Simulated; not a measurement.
The system is CuO.

```
Cu O
1.0
     1.99097   -2.15355    0.00000
     1.99097    2.15355    0.00000
     0.00000    0.00000    5.15593
Cu O
2 2
Direct
  0.50000 0.00000 0.00000
  0.00000 0.50000 0.50000
  0.50000 0.50000 0.25000
  0.50000 0.50000 0.75000
```

Measurements of this composition are mostly on another form, of space group No. 15.

- Program: an electronic-structure code
- Task: relaxation of cell and atoms
- Functional: revPBE
- Potentials or basis: built-in PAW
- Cutoff: 420 eV (not typed: the program's choice for these potentials)
- k mesh: 9 × 9 × 5
- Occupations: fermi-dirac, width 0.05 eV
- Spin: no spin polarisation

At the start: volume 11.05 Å³/atom.

Q: Where does the relaxation end?

A: It ends after 11 steps and the volume is 11.49 Å³/atom (+4.0 %); space group P4_2/mmc (No. 131, to 0.05 Å).

Step by step:
| step | energy change (eV) | largest force (eV/Å) | volume (Å³) |
| --- | --- | --- | --- |
| 1 | 0.0000 | 0.0000 | 44.21 |
| 2 | -0.0173 | 0.0000 | 45.03 |
| 3 | -0.0223 | 0.0000 | 45.87 |
| 4 | -0.0225 | 0.0000 | 45.89 |
| 5 | -0.0228 | 0.0000 | 45.85 |
| 6 | -0.0315 | 0.0000 | 45.85 |
| 7 | -0.0319 | 0.0000 | 45.96 |
| 8 | -0.0319 | 0.0000 | 45.97 |
| 9 | -0.0327 | 0.0000 | 45.97 |
| 10 | -0.0327 | 0.0000 | 45.98 |
| 11 | -0.0327 | 0.0000 | 45.98 |

Final structure:
```
Cu O
1.0
     2.10416   -2.10931    0.00000
     2.10416    2.10931    0.00000
     0.00000    0.00000    5.17960
Cu O
2 2
Direct
  0.50000 0.00000 0.00000
  0.00000 0.50000 0.50000
  0.50000 0.50000 0.25000
  0.50000 0.50000 0.75000
```

Caveat: the plane-wave basis is chosen anew once the cell has moved, so the energies of steps on either side of that aren't comparable; the pressure holds a Pulay correction of +0.6 GPa for the finite cutoff; the run has no spin polarisation; the PAW data sets come from PBE, with cores solved anew for the run's functional, which leaves a small shift of forces and pressure.

Time and hardware: the revPBE cell relaxation behind this (4 atoms in its input) took 1.9 min on 2 threads of Intel Xeon at 2.5 GHz (Skylake/Cascade Lake), with a peak memory of 0.41 GiB. The command was `dft run input.yaml --threads 2 --pin off --max-ram 5632MiB --backend cpu --events-out ev --progress --plain --runs-dir out`. The host was shared, so the time is rough. The program was a development build.
